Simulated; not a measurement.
# ScCu: course of a relaxation

Theory: DFT PBE, scalar-relativistic, plane waves, PAW. (420 eV cutoff, 14×14×14 k-mesh, Gaussian smearing of 0.10 eV, no spin polarisation)

What was changed: biaxial strain in the a-b plane, c and atoms relaxed: -1.0 %.

Input:

```yaml
crystal:
  lattice:
    - [3.2260889943, 0.0, 0.0]
    - [0.0, 3.2260889943, 0.0]
    - [0.0, 0.0, 3.2782278064]
  atoms:
    - { symbol: Sc, position: [0.5, 0.5, 0.5] }
    - { symbol: Cu, position: [0.0, 0.0, 0.0] }
basis:
  ecutwfc: 420
kpoints:
  mp_grid: { grid: [14, 14, 14] }
hamiltonian:
  xc: pbe
scf:
  occupations: { method: gaussian, width: 0.1 }
output:
  forces: true
  stress: true
  eigenvalues: true
relax:
  adjacent_minimum: "off"
  f_tol: 0.008
  max_steps: 40
  cell: { stress_tol: 0.05, fix: [a, b, gamma] }
```

F is the free energy. Steps run on the plane waves of an earlier cell, but the last one, and at times one on the way, on a freshly chosen basis, so a repeated geometry can differ a little in energy. The held parts of the cell keep their stress, so P needn't end at zero.

Steps:

```tsv
step	F − F(1) (eV)	largest force component (eV/Å)	V (Å³/atom)	P (GPa)
1	0.0000	0.000	17.059	1.29
2	-0.0002	0.000	17.166	0.71
3	-0.0003	0.000	17.142	0.84
4	-0.0003	0.000	17.142	0.83
```

Relaxed structure:

```cif
data_structure
_symmetry_space_group_name_H-M 'P 1'
_symmetry_Int_Tables_number 1
_cell_length_a 3.2261
_cell_length_b 3.2261
_cell_length_c 3.2941
_cell_angle_alpha 90.000
_cell_angle_beta 90.000
_cell_angle_gamma 90.000
_cell_volume 34.28
loop_
_atom_site_label
_atom_site_type_symbol
_atom_site_fract_x
_atom_site_fract_y
_atom_site_fract_z
_atom_site_occupancy
Sc1 Sc 0.50000 0.50000 0.50000 1
Cu1 Cu 0.00000 0.00000 0.00000 1
```

It takes space group P4/mmm (No. 123, tetragonal). The conventional cell has a = 3.226 Å, b = 3.226 Å, c = 3.294 Å, α = 90.00°, β = 90.00°, γ = 90.00°. Around Sc (site symmetry 4/mmm) lie 8 Cu at 2.81 Å and 6 Sc at 3.23 to 3.29 Å. Cu (site symmetry 4/mmm) is surrounded by 8 Sc at 2.81 Å and 6 Cu at 3.23 to 3.29 Å.

The run converged. The run took about 40 core-seconds.